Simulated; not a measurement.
AsF$_{5}$, a database entry at a rescaled volume

```
F As
1.0
     5.69780    0.00000    0.00000
    -2.84890    4.93444    0.00000
     0.00000    0.00000    6.33265
F As
10 2
Direct
  0.33330 0.66670 0.98530
  0.66660 0.33330 0.48530
  0.33330 0.66670 0.51470
  0.66670 0.33340 0.01470
  0.16810 0.33620 0.25000
  0.83190 0.16810 0.75000
  0.66380 0.83190 0.25000
  0.83190 0.66380 0.75000
  0.16810 0.83190 0.25000
  0.33620 0.16810 0.75000
  0.33330 0.66670 0.25000
  0.66660 0.33330 0.75000
```

Level: PBEsol, no spin polarisation; 420 eV; 5×5×4 Γ-centred mesh; fermi-dirac occupations (width 0.1 eV); the program, fixed geometry.

Problem. Which atom feels the largest force, and which way?

Solution. The largest is on F6 (and as large on other atoms): 2.41 eV/Å, components (2.08, -1.20, 0.00). It makes 180° with the line to a nearest neighbour, As12 at 1.63 Å, pointing away from it.

Problem. What is the character of the valence top and the conduction bottom?

Solution. Within 0.7 eV of the edges, the states project mainly on F p (100 %) below the gap and on As s (50 %) and F p (36 %) above it.

Problem. What is the formation energy?

Solution. -2.02 eV an atom against the elements' usual phases (free molecules for gases, crystals otherwise, with no correction for O₂ or N₂), so it is bound against them; other compounds may still compete. Relaxing would lower it.

Problem. Metal or insulator? Give the gap.

Solution. The gap is 5.99 eV, direct at the points sampled.

Problem. What does the stress say?

Solution. The pressure is 11.5 GPa (compression positive), so with the atoms held at these fractions the cell would first expand; the forces are large, so a full relaxation may end otherwise.

Origin: a database entry at a rescaled volume. 

Timing: the run behind this (12 atoms in its input) took 2.9 min (wall time) on one thread (processor not recorded). The program was a development build.
